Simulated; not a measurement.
This input for ZnF₂ was spoiled on purpose:

```yaml
crystal:
  lattice:
    - [9.0706687, 0.0, 0.0]
    - [0.0, 9.0706687, 0.0]
    - [0.0, 0.0, 6.00103773]
  atoms:
    - { symbol: Zn, position: [0.0, 0.0, 0.0] }
    - { symbol: Zn, position: [0.5, 0.5, 0.5] }
    - { symbol: F, position: [0.3043824408, 0.3043824408, 0.0] }
    - { symbol: F, position: [0.1956175592, 0.8043824408, 0.5] }
    - { symbol: F, position: [0.6956175592, 0.6956175592, 0.0] }
    - { symbol: F, position: [0.8043824408, 0.1956175592, 0.5] }
basis:
  ecutwfc: 420
  ecutrho_ratio: 4
kpoints:
  mp_grid: { grid: [6, 6, 10] }
hamiltonian:
  xc: pbe
scf:
  occupations: { method: gaussian, width: 0.05 }
  max_iter: 60
output:
  forces: true
  stress: true
```

Launched as:
```sh
dft run input.yaml --threads 4 --pin off --max-ram 7168MiB --backend cpu --events-out ev --progress --plain --runs-dir out
```

What the program printed:

SCF trace (energy estimate counted from the last row):
| iteration | ΔE (eV) | density residual (eV) |
| --- | --- | --- |
| 1 | -2.566 | 2.05e1 |
| 2 | -9.860 | 4.55e1 |
| 3 | -0.529 | 6.77e0 |
| 4 | -0.162 | 2.56e0 |
| 5 | -0.084 | 2.00e0 |
| 6 | -0.068 | 2.03e0 |
| 7 | -0.006 | 9.60e-2 |
| 8 | -0.006 | 8.05e-2 |
| 9 | -0.008 | 1.51e-1 |
| 10 | -0.008 | 2.02e-1 |
| 11 | -1.2e-03 | 2.93e-2 |
| 12 | 0.000 | 2.62e-3 |
| 13 | 1.4e-04 | 1.26e-4 |
| 14 | 0.000 | 6.15e-8 |
| 15 | 0.000 | 1.66e-8 |

```
SCF 1 converged in 15 iterations: F = -9856.362334 eV  dr2 = 1.66e-8
SCF converged after 15 iterations
Free energy (F): -9856.362334 eV
E sigma→0 (E₀):  -9856.337507 eV
Entropy (-TS):   -0.049653 eV (-8.276 meV/atom)
Fermi energy:    -6.281913 eV
--- Forces (eV/Å), atoms counted from 1 ---
  atom   1  Zn     0.00000000     0.00000000     0.00000000
  atom   2  Zn     0.00000000     0.00000000     0.00000000
  atom   3  F      0.07059329     0.07059329     0.00000000
  atom   4  F     -0.07059329     0.07059329     0.00000000
  atom   5  F     -0.07059329    -0.07059329     0.00000000
  atom   6  F      0.07059329    -0.07059329     0.00000000
--- Stress (GPa, compression-positive) ---
       -1.313297       0.000000       0.000000
        0.000000      -1.313297       0.000000
        0.000000       0.000000      -1.631977
  P = ⅓ Tr σ = -1.4195 GPa (-14.195 kbar)
```

Question: What is wrong with it?

Answer: A lattice typed in bohr. Against the sound input: crystal.lattice: [[9.0706687, 0.0, 0.0], [0.0, 9.0706687, 0.0], [0.0, 0.0, 6.00103773]] (the cap on iterations is only a precaution).

The run converged all the same, so nothing but a comparison shows the fault. Its energy lies 2976 meV/atom from the sound one. It ran for 13 s on 4 threads of Arm Neoverse V2, with other jobs on the host, peak memory 1.2 GiB. The run before the change (PBE, 420 eV, 6×6×10 mesh) gave:

```tsv
run	P (GPa)	gap on the mesh (eV)	cell moment (μB)	largest force component (eV/Å)
sound	0.0	3.52	–	0.000
spoiled	-1.4	0 (bands touch)	–	0.071
```

The chain of runs began from a measured cell (COD), expanded in volume.

Of that run: Kohn–Sham gaps of semilocal functionals lie under measured ones, often by a third or more.
